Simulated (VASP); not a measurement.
# MgTe, surface energy: which settings are enough?

MgTe, slab, 18 atoms in the cell. PBE; PAW potentials Te, Mg (PBE set). VASP 6.6.1.

Wanted: surface energy, atoms not relaxed within 0.02 J/m²; face levels within 0.04 eV.

Crystal: MgTe, F-43m; Face: (1 1 0); Starting cell: bulk cell relaxed first with the same functional.

Face levels: vacuum level at each face, counted from the middle of the gap.

The series start from vacuum (Å): 12; k spacing (1/Å): 0.35; Cutoff ENCUT (eV): 260; SCF threshold EDIFF (eV): 1e-7; PREC: Accurate; LREAL: .FALSE.; atomic planes: 4. Each series keeps the choices made before it, and each single choice may use up half of a tolerance. Times cover all steps of a run.

## Vacuum (Å)

| Vacuum (Å) | Surface energy, atoms not relaxed (J/m²) | Face levels, largest deviation (eV) | Time (s) |
|---|---|---|---|
| 7 | 0.506 | 0.020 | 19 |
| 9 | 0.508 | 0.006 | 19 |
| 12 | 0.509 | 0.001 | 26 |
| 20 (reference) | 0.509 | 0.000 | 34 |

Chosen: 9, the loosest value from which every tighter one stays within half of the tolerance.

## k spacing (1/Å)

| k spacing (1/Å) | Surface energy, atoms not relaxed (J/m²) | Face levels, largest deviation (eV) |
|---|---|---|
| 0.6 | 0.511 | 0.008 |
| 0.45 | 0.508 | 0.004 |
| 0.35 | 0.508 | 0.004 |
| 0.2 (reference) | 0.507 | 0.000 |

Chosen: 0.6.

## Cutoff ENCUT (eV)

| Cutoff ENCUT (eV) | Surface energy, atoms not relaxed (J/m²) | Face levels, largest deviation (eV) | Time (s) |
|---|---|---|---|
| 200 | 0.511 | 0.000 | 10 |
| 230 | 0.511 | 0.000 | 11 |
| 260 | 0.511 | 0.000 | 11 |
| 360 (reference) | 0.512 | 0.000 | 17 |

Chosen: 200.

## SCF threshold EDIFF (eV)

| SCF threshold EDIFF (eV) | Surface energy, atoms not relaxed (J/m²) | Face levels, largest deviation (eV) | Time (s) |
|---|---|---|---|
| 1e-5 | 0.511 | 0.001 | 8.7 |
| 1e-6 | 0.511 | 0.000 | 9.2 |
| 1e-7 | 0.511 | 0.000 | 10 |
| 1e-8 (reference) | 0.511 | 0.000 | 11 |

Chosen: 1e-5.

## PREC

| PREC | Surface energy, atoms not relaxed (J/m²) | Face levels, largest deviation (eV) | Time (s) |
|---|---|---|---|
| Accurate | 0.511 | 0.000 | 8.7 |
| Normal | 0.511 | 0.001 | 6.3 |

Chosen: Accurate; no other choice that stays within half of the tolerance saves 30 % of the time.

## LREAL

| LREAL | Surface energy, atoms not relaxed (J/m²) | Face levels, largest deviation (eV) | Time (s) |
|---|---|---|---|
| .FALSE. | 0.511 | 0.000 | 8.7 |
| Auto | 0.511 | 0.000 | 11 |

Chosen: .FALSE..

## Atomic planes

| Atomic planes | Surface energy, atoms not relaxed (J/m²) | Face levels, largest deviation (eV) | Time (s) |
|---|---|---|---|
| 2 | 0.470 | 0.058 | 5.8 |
| 4 | 0.511 | 0.048 | 8.7 |
| 5 | 0.520 | 0.035 | 12 |
| 9 (reference) | 0.517 | 0.000 | 19 |

Chosen: 9; the next looser run is off by more than half of the tolerance, so convergence isn't shown beyond this value.

## All choices together

| Input | Surface energy, atoms not relaxed (J/m²) | Face levels, largest deviation (eV) | Time (s) |
|---|---|---|---|
| program defaults, 7 A of vacuum, k spacing 0.5 1/A (naive) | 0.513 | 0.061 | 3.2 |
| chosen settings | 0.517 | 0.010 | 19 |
| reference settings throughout | 0.513 | 0.000 | 331 |

The chosen settings stay within the tolerance of the reference run, but the reference itself isn't shown to be converged in: atomic planes.

Values of the reference run: Face levels: 4.021, 4.021 eV.

## The input

INCAR.step1:
```
  PREC = Accurate
  ENCUT = 200
  EDIFF = 1E-5
  ISMEAR = 0
  SIGMA = 0.05
  LREAL = F
  LASPH = T
  ALGO = Normal
  NELM = 120
  LWAVE = F
  LCHARG = F
  GGA = PE
  KPAR = 4
```

INCAR.step2, as INCAR.step1 but for:
```
- KPAR = 4
+ LVHAR = T
+ LVACPOTAV = T
+ LDIPOL = T
+ IDIPOL = 3
+ DIPOL = 0.5 0.5 0.5
+ AMIN = 0.01
```

KPOINTS.step1:
```
Automatic mesh
0
Gamma
  3 2 23
  0 0 0
```

KPOINTS.step2:
```
Automatic mesh
0
Gamma
  3 2 1
  0 0 0
```

POSCAR.step1:
```
MgTe
1.0
    4.6015030716      0.0000000000      0.0000000000
    0.0000000000      6.5075080513      0.0000000000
    2.3007515359      3.2537540256      2.3007515359
Te Mg
1 1
Direct
    0.5000000000      0.2500000000      0.0000000000
    0.0000000000      0.0000000000      0.0000000000
```

POSCAR.step2:
```
MgTe
1.0
    4.6015030716      0.0000000000      0.0000000000
    0.0000000000      6.5075080513      0.0000000000
    0.0000000000      0.0000000000     27.4060122887
Te Mg
9 9
Direct
    0.7500000000      0.5000000000      0.1641975473
    0.2500000000      0.0000000000      0.2481481605
    0.7500000000      0.5000000000      0.3320987737
    0.2500000000      0.0000000000      0.4160493868
    0.7500000000      0.5000000000      0.5000000000
    0.2500000001      0.0000000000      0.5839506132
    0.7500000001      0.5000000000      0.6679012263
    0.2500000001      0.0000000000      0.7518518395
    0.7500000001      0.5000000000      0.8358024527
    0.2500000000      0.2500000000      0.1641975473
    0.7500000000      0.7500000000      0.2481481605
    0.2500000000      0.2500000000      0.3320987737
    0.7500000000      0.7500000000      0.4160493868
    0.2500000000      0.2500000000      0.5000000000
    0.7500000001      0.7500000000      0.5839506132
    0.2500000001      0.2500000000      0.6679012263
    0.7500000001      0.7500000000      0.7518518395
    0.2500000001      0.2500000000      0.8358024527
```

Commands (each step's output is kept before the next begins):
```
cat potpaw_PBE.64/Te/POTCAR potpaw_PBE.64/Mg/POTCAR > POTCAR
cp INCAR.step1 INCAR
cp KPOINTS.step1 KPOINTS
cp POSCAR.step1 POSCAR
mpirun -np 4 vasp_std > vasp.out
rm WAVECAR CHG
cp INCAR.step2 INCAR
cp KPOINTS.step2 KPOINTS
cp POSCAR.step2 POSCAR
mpirun -np 4 vasp_std > vasp.out
```

Limits: The face is cut as in the bulk; no reconstruction is tried; the program found no field-free region, so the vacuum level is rough; the atoms keep their starting positions, so the number serves for convergence, not as the relaxed result; band edges are those on the mesh, and even and odd meshes hold different points.

The chosen input took VASP 6.6.1 19 s on 4 cores (Intel Xeon Platinum 8559C (Emerald Rapids)), a shared host.

## An input that fails: LDIPOL without a direction

It runs to its end, but against the unchanged starting input it is off by 0.348 J/m² in the surface energy, atoms not relaxed, 0.002 eV in the face levels.

Changes against the starting input:
```
(step 2)
- IDIPOL = 3
```
